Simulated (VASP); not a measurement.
# WS2 in VASP: settings compared

Aim: see how the results for WS2 move with the level of theory and the settings. Levels: PBE+D3(BJ), PBE. Tasks: relaxation of the atoms, single point.

Program: VASP 6.6.1. These are calculated values, not measurements. Logs are shortened: lines on timing, memory, paths and dates and some standing lists are left out, and cuts for length are marked.

### Step 1. The slab as given

The cell holds a slab with vacuum, 12 atoms: a = 3.180 Å, b = 3.180 Å, c = 39.875 Å, α = 90.00°, β = 90.00°, γ = 120.00°.

### Step 2. Relaxation of the atoms, PBE+D3(BJ)

INCAR reads:

```
PREC     = Accurate       # precision mode
ENCUT    = 520            # plane-wave cutoff, eV
EDIFF    = 1E-7           # SCF threshold, eV
ISMEAR   = 0              # smearing method
SIGMA    = 0.05           # smearing width, eV
LREAL    = F              # projectors in reciprocal space
LASPH    = T              # aspherical terms in the spheres
NELM     = 60             # most SCF steps
ALGO     = Normal         # electronic algorithm
ISIF     = 2              # what is computed and relaxed
LWAVE    = F              # write WAVECAR
LCHARG   = F              # write CHGCAR
LDIPOL   = T            
IDIPOL   = 3            
DIPOL    = 0.5 0.5 0.500
GGA      = PE             # functional
IVDW     = 12             # dispersion correction
IBRION   = 2              # ionic algorithm
NSW      = 100            # ionic steps
EDIFFG   = -0.003         # ionic threshold
```

KPOINTS reads:

```
Automatic mesh
0
Gamma
  12 12 1
```

POSCAR reads:

```
WS2
1.0
    3.1800000000      0.0000000000      0.0000000000
   -1.5900000000      2.7539607840      0.0000000000
    0.0000000000      0.0000000000     39.8750000000
S W
8 4
Direct
    0.3333333333      0.6666666666      0.2257053292
    0.3333333333      0.6666666666      0.3040752351
    0.6666666667      0.3333333334      0.3824451411
    0.6666666667      0.3333333334      0.4608150470
    0.3333333333      0.6666666666      0.5391849530
    0.3333333333      0.6666666666      0.6175548589
    0.6666666667      0.3333333334      0.6959247649
    0.6666666667      0.3333333334      0.7742946708
    0.6666666667      0.3333333334      0.2648902821
    0.3333333333      0.6666666666      0.4216300940
    0.6666666667      0.3333333334      0.5783699060
    0.3333333333      0.6666666666      0.7351097179
```

Potentials or basis: VASP PAW PBE potentials, release 64 (S, W_sv).

Launch:

```
cat potpaw_PBE.64/S/POTCAR potpaw_PBE.64/W_sv/POTCAR > POTCAR
mpirun -np 1 vasp_std > vasp.out
```

OUTCAR:

```text
PREC = Accurate
   ENCUT = 520
   EDIFF = 1E-7
   ISMEAR = 0
   LREAL = F
   LASPH = T
   NELM = 60
   ISIF = 2
   GGA = PE
   IVDW = 12
   IBRION = 2
   NSW = 100
   EDIFFG = -0.003
 IVDW          = 12

 ion  position               nearest neighbor table
   1  0.333  0.667  0.226-   9 2.41   9 2.41   9 2.41
   2  0.333  0.667  0.304-   9 2.41   9 2.41   9 2.41
   3  0.667  0.333  0.382-  10 2.41  10 2.41  10 2.41
   4  0.667  0.333  0.461-  10 2.41  10 2.41  10 2.41
   5  0.333  0.667  0.539-  11 2.41  11 2.41  11 2.41
   6  0.333  0.667  0.618-  11 2.41  11 2.41  11 2.41
   7  0.667  0.333  0.696-  12 2.41  12 2.41  12 2.41
   8  0.667  0.333  0.774-  12 2.41  12 2.41  12 2.41
   9  0.667  0.333  0.265-   1 2.41   1 2.41   1 2.41   2 2.41   2 2.41   2 2.41
  10  0.333  0.667  0.422-   3 2.41   3 2.41   3 2.41   4 2.41   4 2.41   4 2.41
  11  0.667  0.333  0.578-   6 2.41   6 2.41   6 2.41   5 2.41   5 2.41   5 2.41
  12  0.333  0.667  0.735-   8 2.41   8 2.41   8 2.41   7 2.41   7 2.41   7 2.41

  LATTYP: Found a hexagonal cell.
 ALAT       =     3.1800000000
 C/A-ratio  =    12.5393081761

  Lattice vectors:

 A1 = (   3.1800000000,   0.0000000000,   0.0000000000)
 A2 = (  -1.5900000000,   2.7539607840,   0.0000000000)
 A3 = (   0.0000000000,   0.0000000000,  39.8750000000)

Analysis of symmetry for initial positions (statically):
=====================================================================
 Subroutine PRICEL returns:
 Original cell was already a primitive cell.

 Routine SETGRP: Setting up the symmetry group for a
 hexagonal supercell.

 Subroutine GETGRP returns: Found 12 space group operations
 (whereof 12 operations were pure point group operations)
 out of a pool of 24 trial point group operations.

The static configuration has the point symmetry D_3d.

Analysis of symmetry for dynamics (positions and initial velocities):
=====================================================================
 Subroutine PRICEL returns:
 Original cell was already a primitive cell.

 Routine SETGRP: Setting up the symmetry group for a
 hexagonal supercell.

 Subroutine GETGRP returns: Found 12 space group operations
 (whereof 12 operations were pure point group operations)
 out of a pool of 24 trial point group operations.

The dynamic configuration has the point symmetry D_3d.

 Subroutine INISYM returns: Found 12 space group operations
 (whereof 12 operations are pure point group operations),
 and found     1 'primitive' translations

----------------------------------------------------------------------------------------

                                     Primitive cell

  volume of cell :     349.2091

  direct lattice vectors                    reciprocal lattice vectors
     3.180000000  0.000000000  0.000000000     0.314465409  0.181556688  0.000000000
    -1.590000000  2.753960784  0.000000000     0.000000000  0.363113377  0.000000000
     0.000000000  0.000000000 39.875000000     0.000000000  0.000000000  0.025078370

  length of vectors
     3.180000000  3.180000000 39.875000000     0.363113377  0.363113377  0.025078370

  position of ions in fractional coordinates (direct lattice)
     0.333333333  0.666666667  0.225705329
     0.333333333  0.666666667  0.304075235
     0.666666667  0.333333333  0.382445141
     0.666666667  0.333333333  0.460815047
     0.333333333  0.666666667  0.539184953
     0.333333333  0.666666667  0.617554859
     0.666666667  0.333333333  0.695924765
     0.666666667  0.333333333  0.774294671
     0.666666667  0.333333333  0.264890282
     0.333333333  0.666666667  0.421630094
     0.666666667  0.333333333  0.578369906
     0.333333333  0.666666667  0.735109718

  ion indices of the primitive-cell ions
   primitive index   ion index
                 1           1
                 2           2
                 3           3
                 4           4
                 5           5
                 6           6
                 7           7
                 8           8
                 9           9
                10          10
                11          11
                12          12

----------------------------------------------------------------------------------------

 KPOINTS: Automatic mesh

Automatic generation of k-mesh.
 Grid dimensions read from file:
 generate k-points for:   12   12    1

 Generating k-lattice:

  Cartesian coordinates                     Fractional coordinates (reciprocal lattice)
     0.026205451  0.015129724  0.000000000     0.083333333  0.000000000  0.000000000
     0.000000000  0.030259448  0.000000000     0.000000000  0.083333333  0.000000000
     0.000000000  0.000000000  0.025078370     0.000000000  0.000000000  1.000000000

  Length of vectors
     0.030259448  0.030259448  0.025078370

  Shift w.r.t. Gamma in fractional coordinates (k-lattice)
     0.000000000  0.000000000  0.000000000

 Subroutine IBZKPT returns following result:
 ===========================================

 Found     19 irreducible k-points:

 Following reciprocal coordinates:
            Coordinates               Weight
  0.000000  0.000000  0.000000      1.000000
  0.083333  0.000000  0.000000      6.000000
  0.166667 -0.000000  0.000000      6.000000
  0.250000  0.000000  0.000000      6.000000
  0.333333  0.000000  0.000000      6.000000
  0.416667  0.000000  0.000000      6.000000
[... 11 lines left out ...]
  0.333333  0.250000  0.000000     12.000000
  0.333333  0.333333  0.000000      2.000000
   k-points           NKPTS =     19   k-points in BZ     NKDIM =     19   number of bands    NBANDS=     62
   number of dos      NEDOS =    301   number of ions     NIONS =     12
   total plane-waves  NPLWV = 172800
   dimension x,y,z NGX =    24 NGY =   24 NGZ =  300
   dimension x,y,z NGXF=    48 NGYF=   48 NGZF=  600
   ions per type =               8   4
   NGX,Y,Z   is equivalent  to a cutoff of  12.55, 12.55, 12.51 a.u.
   NGXF,Y,Z  is equivalent  to a cutoff of  25.09, 25.09, 25.02 a.u.
 SYSTEM =  unknown system
   PREC   = accura    normal or accurate (medium, high low for compatibility)
   ISTART =      0    job   : 0-new  1-cont  2-samecut
   ICHARG =      2    charge: 1-file 2-atom 10-const
   ISPIN  =      1    spin polarized calculation?
   LNONCOLLINEAR =      F non collinear calculations
   LSORBIT =      F    spin-orbit coupling
   LASPH  =      T    aspherical Exc in radial PAW
   ENCUT  =  520.0 eV  38.22 Ry    6.18 a.u.   5.91  5.91 74.14*2*pi/ulx,y,z
   NELM   =     60;   NELMIN=  2; NELMDL= -5     # of ELM steps
   EDIFF  = 0.1E-06   stopping-criterion for ELM
   LREAL  =      F    real-space projection
   EDIFFG = -.3E-02   stopping-criterion for IOM
   NSW    =    100    number of steps for IOM
   IBRION =      2    ionic relax: 0-MD 1-quasi-New 2-CG
   NFREE  =      1    steps in history (QN), initial steepest desc. (CG)
   ISIF   =      2    stress and relaxation
   ISYM   =      2    0-nonsym 1-usesym 2-fastsym
   POTIM  = 0.5000    time-step for ionic-motion
   TEBEG  =    0.0;   TEEND  =   0.0 temperature during run
   PSTRESS=    0.0 pullay stress
   NELECT =     104.0000    total number of electrons
   NUPDOWN=      -1.0000    fix difference up-down
   EMIN   =  10.00;   EMAX   =-10.00  energy-range for DOS
   EFERMI =   0.00;   METHOD = LEGACY
   ISMEAR =     0;   SIGMA  =   0.05  broadening in eV -4-tet -1-fermi 0-gaus
   EFERMI_NEDOS =   21; number of points for ismear=-14 and -15
   IALGO  =     38    algorithm
   IMIX   =      4    mixing-type and parameters
     AMIX     =   0.40;   BMIX     =  1.00
     AMIX_MAG =   1.60;   BMIX_MAG =  1.00
  volume/ion in A,a.u.               =      29.10       196.38
  Fermi-wavevector in a.u.,A,eV,Ry     =   1.093262  2.065965 16.261968  1.195221
  Thomas-Fermi vector in A             =   2.229543
   LORBIT       =      0    0 simple, 1 ext, 2 COOP (PROOUT), +10 PAW based schemes
   GGA     = PE    functional components
   LHFCALC =     F    Hartree Fock is set to
   AEXX    =    0.0000 exact exchange contribution
   IVDW    =    12    specifies the selected vdW correction
   LEPSILON=     F    determine dielectric tensor
   LRPA    =     F    only Hartree local field effects (RPA)
 conjugate gradient relaxation of ions
 non-spin polarized calculation
 Gauss-broadening in eV      SIGMA  =   0.05
  energy-cutoff  :      520.00
  volume of cell :      349.21
 maximum number of plane-waves:      9455
 NGX is ok and might be reduce to    24
   NGX = 11   NGY = 11   NGZ =149

--------------------------------------- Ionic step        1  -------------------------------------------

 number of electron     103.9999997 magnetization

 Free energy of the ion-electron system (eV)
  ---------------------------------------------------
  ext. energy  EPLUGINS =         0.00000000
  ---------------------------------------------------
  free energy    TOTEN  =       -94.58802250 eV

  energy without entropy =      -94.58802250  energy(sigma->0) =      -94.58802250

------------------------ aborting loop because EDIFF is reached ----------------------------------------

 Edisp (eV)   -4.63557

 E8    (eV) :    -1.9793

  FORCE on cell =-STRESS in cart. coord.  units (eV):
  Direction    XX          YY          ZZ          XY          YZ          ZX
  --------------------------------------------------------------------------------------
  -------------------------------------------------------------------------------------
  Total      -2.70086    -2.70086     0.03458    -0.00000     0.00000     0.00000
  in kB     -12.39159   -12.39159     0.15867    -0.00000     0.00000     0.00000
  external pressure =       -8.21 kB  Pullay stress =        0.00 kB
[... 127 lines left out ...]
  FREE ENERGIE OF THE ION-ELECTRON SYSTEM (eV)
  ---------------------------------------------------
  free  energy   TOTEN  =       -99.2274021815 eV

  energy  without entropy=      -99.2274021815  energy(sigma->0) =      -99.22740218

 dipolmoment           0.000000      0.000000      0.000000 electrons x Angstroem

[... ionic steps 4 to 53 ...]

--------------------------------------- Ionic step       54  -------------------------------------------

 number of electron     103.9999998 magnetization

------------------------ aborting loop because EDIFF is reached ----------------------------------------

 Edisp (eV)   -4.75007

 E8    (eV) :    -2.0288
[... 89 lines left out ...]
  energy  without entropy=      -99.2509468146  energy(sigma->0) =      -99.25094681

--------------------------------------- Ionic step       56  -------------------------------------------

 number of electron     103.9999998 magnetization

 dipolmoment           0.000000      0.000000     -0.000000 electrons x Angstroem

 Free energy of the ion-electron system (eV)
  ---------------------------------------------------
  ext. energy  EPLUGINS =         0.00000000
  ---------------------------------------------------
  free energy    TOTEN  =       -94.50076328 eV

  energy without entropy =      -94.50076328  energy(sigma->0) =      -94.50076328

 E-fermi :   2.8276     XC(G=0):  -6.9523

 val. band max:        2.6014291294   @ k =   0.0000   0.0000   0.0000
 cond. band min:       3.6515826890   @ k =   0.1667   0.1667   0.0000
 fundamental gap:      1.0501535596
 Fermi energy:         2.8276495320

 k-point     1 :       0.0000    0.0000    0.0000
  band No.  band energies     occupation
      1     -72.0663      2.00000
      2     -72.0663      2.00000
      3     -72.0642      2.00000
      4     -72.0642      2.00000
      5     -36.3039      2.00000
      6     -36.3038      2.00000
[... 1224 lines left out ...]
     61       5.9027      0.00000
     62       5.9027      0.00000

------------------------ aborting loop because EDIFF is reached ----------------------------------------

 vacuum level on the upper side and lower side of the slab       (xc-potential included)        -0.029        -0.029

 Edisp (eV)   -4.75019

 E8    (eV) :    -2.0289

  FORCE on cell =-STRESS in cart. coord.  units (eV):
  Direction    XX          YY          ZZ          XY          YZ          ZX
  --------------------------------------------------------------------------------------
  -------------------------------------------------------------------------------------
  Total      -3.09957    -3.09957    -0.22394    -0.00000     0.00000     0.00000
  in kB     -14.22088   -14.22088    -1.02745    -0.00000     0.00000     0.00000
  external pressure =       -9.82 kB  Pullay stress =        0.00 kB
[... 27 lines left out ...]
  FREE ENERGIE OF THE ION-ELECTRON SYSTEM (eV)
  ---------------------------------------------------
  free  energy   TOTEN  =       -99.2509495474 eV

  energy  without entropy=      -99.2509495474  energy(sigma->0) =      -99.25094955

 reached required accuracy - stopping structural energy minimisation

 vacuum level on the upper side and lower side of the slab         7.618         7.618
```

Wall time 3.1 h (1 thread of Intel Xeon Platinum 8488C (Sapphire Rapids), shared host); peak memory 0.67 GiB.

Results:

| Item | Value |
| --- | --- |
| Free energy | -99.2509 eV |
| Energy gained by relaxing | 2.3 meV/atom |
| Ionic steps | 56 |
| Band gap on the k mesh | 1.05 eV, indirect (least direct gap 1.75 eV) |
| Dispersion energy per atom | -0.396 eV |

Forces on the atoms (eV/Å):
```
S    0.000  0.000  0.003
S    0.000  0.000  0.002
S    0.000  0.000  0.003
S    0.000  0.000  0.002
S    0.000  0.000 -0.002
S    0.000  0.000 -0.003
S    0.000  0.000 -0.002
S    0.000  0.000 -0.003
W    0.000  0.000 -0.002
W    0.000  0.000  0.002
W    0.000  0.000 -0.002
W    0.000  0.000  0.002
```

The path:
```tsv
step	energy change (eV)	largest force (eV/Å)	pressure (GPa)
1	0.0000	0.1514	-0.82
3	-0.0038	0.0407	-1.26
5	-0.0040	0.0772	-1.27
7	-0.0044	0.0771	-1.27
9	-0.0062	0.0771	-1.26
11	-0.0123	0.0771	-1.21
13	-0.0169	0.1372	-0.99
15	-0.0196	0.1772	-1.04
17	-0.0207	0.0477	-1.04
19	-0.0211	0.0364	-1.05
21	-0.0239	0.0781	-1.03
23	-0.0258	0.1492	-1.00
25	-0.0268	0.0433	-1.00
27	-0.0270	0.0329	-1.00
29	-0.0271	0.0214	-1.00
31	-0.0271	0.0147	-1.01
33	-0.0272	0.0085	-1.00
35	-0.0272	0.0063	-0.99
37	-0.0272	0.0083	-1.00
39	-0.0272	0.0400	-1.01
41	-0.0272	0.0243	-1.00
43	-0.0272	0.0228	-1.00
45	-0.0273	0.0151	-1.01
47	-0.0273	0.0268	-1.01
49	-0.0273	0.0156	-1.00
51	-0.0273	0.0116	-0.98
53	-0.0274	0.0039	-0.98
55	-0.0274	0.0036	-0.98
56	-0.0274	0.0027	-0.98
```

Final structure:
```
CELL_PARAMETERS angstrom
3.18000 0.00000 0.00000
-1.59000 2.75396 0.00000
0.00000 0.00000 39.87500
ATOMIC_POSITIONS crystal
S 0.33333 0.66667 0.23221
S 0.33333 0.66667 0.31083
S 0.66667 0.33333 0.38453
S 0.66667 0.33333 0.46308
S 0.33333 0.66667 0.53692
S 0.33333 0.66667 0.61547
S 0.66667 0.33333 0.68917
S 0.66667 0.33333 0.76779
W 0.66667 0.33333 0.27155
W 0.33333 0.66667 0.42381
W 0.66667 0.33333 0.57619
W 0.33333 0.66667 0.72845
```

Levels at points of the mesh, in eV from the valence-band top:
| k point | band 50 | band 51 | band 52 | band 53 | band 54 | band 55 |
| --- | --- | --- | --- | --- | --- | --- |
| (0.00, 0.00, 0.00) | -0.54 | -0.19 | 0.00 | 2.21 | 2.21 | 2.21 |
| (0.50, 0.00, 0.00) | -1.63 | -1.56 | -1.52 | 2.19 | 2.20 | 2.22 |

Caveat: spin-orbit coupling is left out, which moves the levels of the heavy elements.

### Step 3. Single point, PBE

INCAR reads:

```
ALGO = Normal ; DIPOL = 0.5 0.5 0.500
EDIFF = 1E-7 ; ENCUT = 520
GGA = PE ; IDIPOL = 3
ISIF = 2 ; ISMEAR = 0
LASPH = True ; LCHARG = False
LDIPOL = True ; LREAL = False
LVACPOTAV = True ; LVHAR = True
LWAVE = False ; NELM = 60
PREC = Accurate ; SIGMA = 0.05
```

KPOINTS reads:

```
k-points
0
Gamma
  18 18 1
```

POSCAR reads:

```
WS2                                     
1.0
    3.1800000000      0.0000000000      0.0000000000
   -1.5900000000      2.7539607840      0.0000000000
    0.0000000000      0.0000000000     39.8750000000
  S               W             
     8     4
Direct
     0.3333333332999970    0.6666666666000012    0.2322110391662722
     0.3333333332999970    0.6666666666000012    0.3108332059620683
     0.6666666667000030    0.3333333333999988    0.3845314353362708
     0.6666666667000030    0.3333333333999988    0.4630806634821011
     0.3333333332999970    0.6666666666000012    0.5369193365178989
     0.3333333332999970    0.6666666666000012    0.6154685646637290
     0.6666666667000030    0.3333333333999988    0.6891667940379319
     0.6666666667000030    0.3333333333999988    0.7677889608337278
     0.6666666667000030    0.3333333333999988    0.2715485996092115
     0.3333333332999970    0.6666666666000012    0.4238065212885967
     0.6666666667000030    0.3333333333999988    0.5761934787114037
     0.3333333332999970    0.6666666666000012    0.7284514003907883
```

Potentials or basis: VASP PAW PBE potentials, release 64 (S, W_sv).

Launch:

```
cat potpaw_PBE.64/S/POTCAR potpaw_PBE.64/W_sv/POTCAR > POTCAR
mpirun -np 1 vasp_std > vasp.out
```

Wall time 20 min (1 thread of Intel Xeon Platinum 8488C (Sapphire Rapids), shared host); peak memory 0.77 GiB.

Results (log left out):

- Free energy: -94.5009 eV
- Largest force: 0.110 eV/Å
- Band gap on the k mesh: 1.05 eV, indirect (least direct gap 1.75 eV)
- Ionisation potential of the upper face: 5.05 eV

Forces in eV/Å, atoms in the order of the input:
```
S    0.000  0.000 -0.110
S    0.000  0.000 -0.023
S    0.000  0.000  0.011
S    0.000  0.000 -0.009
S    0.000  0.000  0.009
S    0.000  0.000 -0.011
S    0.000  0.000  0.023
S    0.000  0.000  0.110
W    0.000  0.000 -0.090
W    0.000  0.000  0.000
W    0.000  0.000  0.000
W    0.000  0.000  0.090
```

Levels at points of the mesh, in eV from the valence-band top:
```csv
k point,band 48,band 49,band 50,band 51,band 52,band 53,band 54,band 55,band 56,band 57
"(0.00, 0.00, 0.00)",-1.77,-1.00,-0.54,-0.19,0.00,2.21,2.21,2.21,2.21,2.23
"(0.50, 0.00, 0.00)",-1.85,-1.70,-1.63,-1.56,-1.52,2.19,2.20,2.22,2.23,2.55
```

Caveat: spin-orbit coupling is left out, which moves the levels of the heavy elements.

(Part 1 of 2 ends here.)
